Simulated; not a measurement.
# VAgO3 — ⁵¹V NMR of the central transition

Cell: a computed structure from the Materials Project (it need not be an observed phase), atoms as given.

```cif
data_VAgO3
_symmetry_space_group_name_H-M 'C2/c'
_symmetry_Int_Tables_number 15
_cell_length_a 10.7398
_cell_length_b 9.9078
_cell_length_c 5.8029
_cell_angle_alpha 90.000
_cell_angle_beta 111.308
_cell_angle_gamma 90.000
loop_
_atom_site_label
_atom_site_type_symbol
_atom_site_symmetry_multiplicity
_atom_site_Wyckoff_symbol
_atom_site_fract_x
_atom_site_fract_y
_atom_site_fract_z
V V 8 f 0.8180 0.9164 0.7663
Ag5 Ag 4 e 0.5000 0.7627 0.7500
Ag7 Ag 4 e 0.5000 0.0848 0.7500
O9 O 8 f 0.8712 0.0339 0.0202
O13 O 8 f 0.3713 0.2596 0.8603
O17 O 8 f 0.6505 0.0808 0.1535
```

One atom of each set is listed; the run and its k-mesh use a cell of 20 atoms with edges of 7.31, 7.31, 5.80 Å.

All values are calculated (DFT, r2SCAN, plane waves and PAW, scalar-relativistic, 500 eV cutoff, Γ-centred 3×3×4 k-points, Fermi–Dirac smearing 0.02 eV), not measured.

⁵¹V has I = 7/2 and Q = -52.00 mb (Pyykkö 2018); at 21.1 T its Larmor frequency is ν₀ = 236.6 MHz. Only the quadrupole interaction is simulated: positions count from each site's isotropic chemical shift, and J coupling is left out, as are shift anisotropy and dipolar coupling, which fast spinning averages.

Simulated pattern of one V site (fast magic-angle spinning, Gaussian broadening 0.01 kHz):

```tsv
offset (kHz)	height
-0.4438	0
-0.4324	0
-0.4210	5
-0.4095	8
-0.3981	8
-0.3867	8
-0.3753	9
-0.3639	9
-0.3525	9
-0.3411	9
-0.3297	9
-0.3182	12
-0.3068	28
-0.2954	36
-0.2840	39
-0.2726	43
-0.2612	49
-0.2498	62
-0.2384	99
-0.2269	87
-0.2155	71
-0.2041	65
-0.1927	62
-0.1813	61
-0.1699	61
-0.1585	63
-0.1471	65
-0.1357	70
-0.1242	78
-0.1128	100
-0.1014	93
-0.0900	73
-0.0786	64
-0.0672	58
-0.0558	54
-0.0444	50
-0.0329	45
-0.0215	14
-0.0101	0
0.0013	0
```

Task: Which |C_Q| and η does the pattern imply?

Result: The pattern spans 0.398 kHz before broadening and its centre of gravity is at -0.172 kHz, which fixes P_Q; the places of the horns and steps fix η. That gives P_Q = 4.00 MHz, |C_Q| = 3.92 MHz and η = 0.36. The sign of C_Q can't be read from the pattern.

The largest force is 0.6 eV/Å, so the atoms aren't at the calculated equilibrium and relaxing them would move these values.

Hardware: 1 thread of Arm Neoverse V1 (aarch64; 8 cores open to the job, memory cap 2.5 GiB, no GPU), a shared host with a load of 0.4 a core. Wall time 2 min, CPU time 2 min, peak memory 1.2 GiB.
